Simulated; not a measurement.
**MnSe: 30 steps of 3.0 fs from 1200 K**

All numbers below come from DFT, PBE, all-electron LAPW, scalar-relativistic.

Command: `dft run input.yaml --threads 2 --pin off --max-ram 6144MiB --backend cpu --events-out ev --progress --plain --runs-dir out` The run took 23 min on 2 threads of AMD EPYC 9R45 96-Core Processor (Zen 5), on a shared host, peak memory 1.1 GiB.

```yaml
crystal:
  lattice:
    - [0.0, 5.44, 5.44]
    - [2.72, 0.0, 2.72]
    - [2.72, 2.72, 0.0]
  atoms:
    - { symbol: Mn, position: [0.0, 0.0, 0.0], spin: 4.0 }
    - { symbol: Mn, position: [0.5, 0.0, 0.0], spin: 4.0 }
    - { symbol: Se, position: [0.25, 0.5, 0.5] }
    - { symbol: Se, position: [0.75, 0.5, 0.5] }
magnetization:
  spin_polarized: true
kpoints:
  mp_grid: { grid: [3, 6, 6] }
scf:
  occupations: { method: fermi_dirac, width: 0.08 }
hamiltonian:
  xc: pbe
  pseudopotentials: { kind: all_electron, lapw: { basis_error: 0.001 } }
output:
  forces: true
  stress: true
md:
  timestep: 3.0
  n_steps: 30
  ensemble: nve
  temperature: 1200
  initial_velocities: maxwell_boltzmann
  seed: 601042
```

The run is spin-polarised from parallel moments and ends with 0.00 μB in the cell; other orders may lie lower.

The geometry is COD entry 1010116, unchecked; take it as a test cell. It differs from other determinations.

Each frame lists Cartesian positions (Å) and forces (eV/Å). Free energies count from the first step, -195309.1192 eV.

Step 0 (t = 0.0 fs): E = 0.0 meV, T = 1200 K, conserved energy 0.0 meV

```
Mn    0.0000    0.0000    0.0000     0.000   0.000   0.000
Mn    0.0000    2.7200    2.7200     0.000   0.000   0.000
Se    2.7200    2.7200    2.7200     0.000   0.000   0.000
Se    2.7200    5.4400    5.4400     0.000   0.000   0.000
```

Step 1 (t = 3.0 fs): E = +1.5 meV, T = 1196 K, conserved energy 0.0 meV

```
Mn   -0.0119   -0.0066   -0.0252    -0.006   0.034   0.066
Mn    0.0056    2.7159    2.7349     0.001  -0.005  -0.035
Se    2.7130    2.7209    2.7208     0.024  -0.017  -0.015
Se    2.7314    5.4466    5.4463    -0.020  -0.012  -0.016
```

Step 2 (t = 6.0 fs): E = +5.9 meV, T = 1185 K, conserved energy 0.0 meV

```
Mn   -0.0239   -0.0132   -0.0503    -0.015   0.069   0.136
Mn    0.0112    2.7117    2.7498     0.001  -0.010  -0.069
Se    2.7061    2.7218    2.7216     0.050  -0.034  -0.026
Se    2.7427    5.4531    5.4527    -0.035  -0.025  -0.041
```

Step 3 (t = 9.0 fs): E = +13.2 meV, T = 1166 K, conserved energy 0.0 meV

```
Mn   -0.0359   -0.0196   -0.0753    -0.029   0.103   0.211
Mn    0.0169    2.7076    2.7646    -0.002  -0.016  -0.101
Se    2.6992    2.7227    2.7224     0.077  -0.050  -0.035
Se    2.7540    5.4596    5.4590    -0.047  -0.037  -0.075
```

Step 4 (t = 12.0 fs): E = +23.5 meV, T = 1140 K, conserved energy 0.0 meV

```
Mn   -0.0479   -0.0259   -0.0998    -0.045   0.137   0.292
Mn    0.0225    2.7034    2.7792    -0.006  -0.021  -0.130
Se    2.6924    2.7235    2.7231     0.105  -0.066  -0.042
Se    2.7652    5.4661    5.4652    -0.054  -0.049  -0.119
```

Step 5 (t = 15.0 fs): E = +36.6 meV, T = 1106 K, conserved energy 0.0 meV

```
Mn   -0.0600   -0.0320   -0.1239    -0.065   0.168   0.378
Mn    0.0281    2.6992    2.7936    -0.012  -0.026  -0.157
Se    2.6858    2.7243    2.7238     0.134  -0.082  -0.047
Se    2.7764    5.4725    5.4712    -0.057  -0.060  -0.174
```

Step 6 (t = 18.0 fs):

```
Mn   -0.0721   -0.0378   -0.1475
Mn    0.0337    2.6949    2.8077
Se    2.6792    2.7249    2.7244
Se    2.7875    5.4789    5.4771
```

Step 7 (t = 21.0 fs): E = +70.7 meV, T = 1018 K, conserved energy 0.0 meV

```
Mn   -0.0845   -0.0433   -0.1702    -0.110   0.222   0.569
Mn    0.0392    2.6906    2.8216    -0.029  -0.036  -0.204
Se    2.6729    2.7255    2.7250     0.192  -0.110  -0.055
Se    2.7986    5.4851    5.4827    -0.053  -0.076  -0.310
```

Step 8 (t = 24.0 fs): E = +91.0 meV, T = 966 K, conserved energy +0.1 meV

```
Mn   -0.0970   -0.0485   -0.1921    -0.136   0.244   0.670
Mn    0.0447    2.6862    2.8351    -0.040  -0.041  -0.224
Se    2.6668    2.7259    2.7255     0.221  -0.122  -0.058
Se    2.8096    5.4913    5.4880    -0.045  -0.081  -0.388
```

Step 9 (t = 27.0 fs): E = +112.9 meV, T = 909 K, conserved energy +0.1 meV

```
Mn   -0.1097   -0.0533   -0.2129    -0.163   0.261   0.773
Mn    0.0502    2.6818    2.8483    -0.053  -0.045  -0.241
Se    2.6609    2.7262    2.7260     0.250  -0.134  -0.062
Se    2.8205    5.4974    5.4929    -0.034  -0.083  -0.471
```

Step 10 (t = 30.0 fs): E = +135.9 meV, T = 851 K, conserved energy +0.2 meV

```
Mn   -0.1227   -0.0576   -0.2325    -0.190   0.274   0.875
Mn    0.0555    2.6773    2.8611    -0.068  -0.048  -0.256
Se    2.6552    2.7263    2.7264     0.278  -0.144  -0.065
Se    2.8315    5.5035    5.4972    -0.020  -0.082  -0.554
```

Step 11 (t = 33.0 fs): E = +158.9 meV, T = 791 K, conserved energy +0.2 meV

```
Mn   -0.1359   -0.0615   -0.2507    -0.217   0.282   0.973
Mn    0.0608    2.6727    2.8735    -0.083  -0.051  -0.270
Se    2.6499    2.7263    2.7267     0.304  -0.152  -0.068
Se    2.8423    5.5094    5.5009    -0.004  -0.079  -0.635
```

Step 12 (t = 36.0 fs): E = +181.3 meV, T = 734 K, conserved energy +0.3 meV

```
Mn   -0.1496   -0.0650   -0.2674    -0.243   0.286   1.061
Mn    0.0659    2.6680    2.8855    -0.099  -0.053  -0.282
Se    2.6449    2.7262    2.7269     0.329  -0.160  -0.073
Se    2.8532    5.5152    5.5039     0.013  -0.074  -0.707
```

Step 13 (t = 39.0 fs): E = +202.0 meV, T = 681 K, conserved energy +0.3 meV

```
Mn   -0.1636   -0.0680   -0.2824    -0.266   0.287   1.137
Mn    0.0709    2.6633    2.8970    -0.115  -0.054  -0.293
Se    2.6403    2.7258    2.7271     0.351  -0.166  -0.077
Se    2.8641    5.5210    5.5062     0.030  -0.066  -0.767
```

Step 14 (t = 42.0 fs): E = +220.3 meV, T = 634 K, conserved energy +0.4 meV

```
Mn   -0.1780   -0.0706   -0.2956    -0.285   0.283   1.197
Mn    0.0757    2.6585    2.9081    -0.131  -0.055  -0.304
Se    2.6361    2.7253    2.7272     0.370  -0.172  -0.083
Se    2.8751    5.5267    5.5076     0.046  -0.056  -0.809
```

Step 15 (t = 45.0 fs): E = +235.4 meV, T = 595 K, conserved energy +0.4 meV

```
Mn   -0.1929   -0.0727   -0.3069    -0.298   0.277   1.236
Mn    0.0803    2.6536    2.9187    -0.147  -0.056  -0.316
Se    2.6323    2.7245    2.7272     0.386  -0.176  -0.089
Se    2.8861    5.5323    5.5081     0.060  -0.046  -0.831
```

Step 16 (t = 48.0 fs): E = +246.8 meV, T = 565 K, conserved energy +0.4 meV

```
Mn   -0.2082   -0.0744   -0.3162    -0.304   0.269   1.253
Mn    0.0846    2.6486    2.9288    -0.162  -0.056  -0.328
Se    2.6289    2.7236    2.7270     0.397  -0.179  -0.096
Se    2.8971    5.5378    5.5077     0.070  -0.034  -0.829
```

Step 17 (t = 51.0 fs): E = +254.4 meV, T = 546 K, conserved energy +0.4 meV

```
Mn   -0.2240   -0.0757   -0.3236    -0.301   0.258   1.246
Mn    0.0887    2.6435    2.9383    -0.176  -0.055  -0.341
Se    2.6259    2.7225    2.7268     0.402  -0.181  -0.103
Se    2.9082    5.5434    5.5064     0.075  -0.022  -0.803
```

Step 18 (t = 54.0 fs): E = +258.3 meV, T = 536 K, conserved energy +0.4 meV

```
Mn   -0.2403   -0.0765   -0.3290    -0.287   0.246   1.216
Mn    0.0925    2.6383    2.9474    -0.188  -0.055  -0.355
Se    2.6234    2.7212    2.7265     0.401  -0.182  -0.110
Se    2.9194    5.5489    5.5042     0.074  -0.009  -0.751
```

Step 19 (t = 57.0 fs): E = +259.0 meV, T = 534 K, conserved energy +0.3 meV

```
Mn   -0.2571   -0.0770   -0.3325    -0.261   0.232   1.163
Mn    0.0960    2.6330    2.9558    -0.199  -0.053  -0.370
Se    2.6213    2.7197    2.7260     0.393  -0.183  -0.117
Se    2.9307    5.5544    5.5012     0.067   0.004  -0.676
```

Step 20 (t = 60.0 fs): E = +257.2 meV, T = 538 K, conserved energy +0.3 meV

```
Mn   -0.2742   -0.0771   -0.3341    -0.223   0.217   1.092
Mn    0.0992    2.6277    2.9637    -0.207  -0.052  -0.387
Se    2.6197    2.7180    2.7255     0.376  -0.182  -0.124
Se    2.9421    5.5599    5.4974     0.053   0.017  -0.581
```

Step 21 (t = 63.0 fs): E = +253.9 meV, T = 547 K, conserved energy +0.2 meV

```
Mn   -0.2918   -0.0768   -0.3340    -0.171   0.201   1.005
Mn    0.1021    2.6222    2.9710    -0.212  -0.050  -0.405
Se    2.6184    2.7160    2.7247     0.351  -0.181  -0.130
Se    2.9535    5.5654    5.4930     0.033   0.030  -0.471
```

Step 22 (t = 66.0 fs): E = +250.0 meV, T = 556 K, conserved energy +0.1 meV

```
Mn   -0.3096   -0.0763   -0.3323    -0.106   0.182   0.907
Mn    0.1046    2.6167    2.9776    -0.215  -0.048  -0.423
Se    2.6176    2.7139    2.7239     0.315  -0.178  -0.135
Se    2.9650    5.5710    5.4881     0.006   0.044  -0.349
```

Step 23 (t = 69.0 fs): E = +246.7 meV, T = 565 K, conserved energy +0.1 meV

```
Mn   -0.3275   -0.0754   -0.3292    -0.028   0.162   0.802
Mn    0.1068    2.6111    2.9836    -0.215  -0.046  -0.441
Se    2.6171    2.7116    2.7229     0.269  -0.175  -0.140
Se    2.9764    5.5766    5.4828    -0.026   0.059  -0.221
```

Step 24 (t = 72.0 fs): E = +244.8 meV, T = 570 K, conserved energy 0.0 meV

```
Mn   -0.3455   -0.0743   -0.3248     0.063   0.140   0.694
Mn    0.1087    2.6055    2.9889    -0.213  -0.044  -0.459
Se    2.6169    2.7091    2.7217     0.213  -0.171  -0.143
Se    2.9879    5.5822    5.4772    -0.062   0.075  -0.093
```

Step 25 (t = 75.0 fs): E = +245.0 meV, T = 569 K, conserved energy 0.0 meV

```
Mn   -0.3634   -0.0730   -0.3194     0.165   0.117   0.586
Mn    0.1102    2.5997    2.9934    -0.208  -0.041  -0.474
Se    2.6169    2.7064    2.7204     0.146  -0.166  -0.144
Se    2.9993    5.5880    5.4716    -0.103   0.090   0.033
```

Step 26 (t = 78.0 fs): E = +247.8 meV, T = 562 K, conserved energy 0.0 meV

```
Mn   -0.3811   -0.0714   -0.3130     0.278   0.092   0.481
Mn    0.1114    2.5940    2.9972    -0.200  -0.039  -0.488
Se    2.6171    2.7035    2.7189     0.068  -0.160  -0.144
Se    3.0105    5.5939    5.4660    -0.146   0.107   0.151
```

Step 27 (t = 81.0 fs): E = +253.4 meV, T = 547 K, conserved energy 0.0 meV

```
Mn   -0.3983   -0.0698   -0.3058     0.399   0.067   0.381
Mn    0.1123    2.5881    3.0002    -0.190  -0.036  -0.497
Se    2.6173    2.7005    2.7173    -0.018  -0.154  -0.143
Se    3.0216    5.5998    5.4605    -0.192   0.123   0.259
```

Step 28 (t = 84.0 fs): E = +261.8 meV, T = 526 K, conserved energy 0.0 meV

```
Mn   -0.4148   -0.0680   -0.2980     0.526   0.042   0.288
Mn    0.1129    2.5822    3.0025    -0.177  -0.033  -0.502
Se    2.6176    2.6973    2.7155    -0.111  -0.148  -0.140
Se    3.0325    5.6059    5.4554    -0.238   0.139   0.354
```

Step 29 (t = 87.0 fs): E = +272.6 meV, T = 498 K, conserved energy 0.0 meV

```
Mn   -0.4306   -0.0662   -0.2898     0.657   0.017   0.203
Mn    0.1132    2.5762    3.0039    -0.163  -0.030  -0.502
Se    2.6177    2.6939    2.7135    -0.208  -0.141  -0.137
Se    3.0431    5.6122    5.4506    -0.285   0.154   0.435
```

Step 30 (t = 90.0 fs): E = +285.3 meV, T = 465 K, conserved energy +0.1 meV

```
Mn   -0.4453   -0.0643   -0.2813     0.786  -0.007   0.128
Mn    0.1132    2.5702    3.0046    -0.148  -0.026  -0.495
Se    2.6176    2.6903    2.7114    -0.306  -0.134  -0.134
Se    3.0534    5.6186    5.4463    -0.333   0.167   0.501
```

Q: Give the energy and forces of step 6.

A: E = +52.5 meV, T = 1065 K, conserved energy 0.0 meV
```
Mn   -0.0721   -0.0378   -0.1475    -0.086   0.197   0.471
Mn    0.0337    2.6949    2.8077    -0.019  -0.032  -0.182
Se    2.6792    2.7249    2.7244     0.163  -0.096  -0.052
Se    2.7875    5.4789    5.4771    -0.057  -0.069  -0.237
```

Q: What is the mean temperature over the last 16 frames?

A: 545 K; so short a run of so small a cell isn't equilibrated.
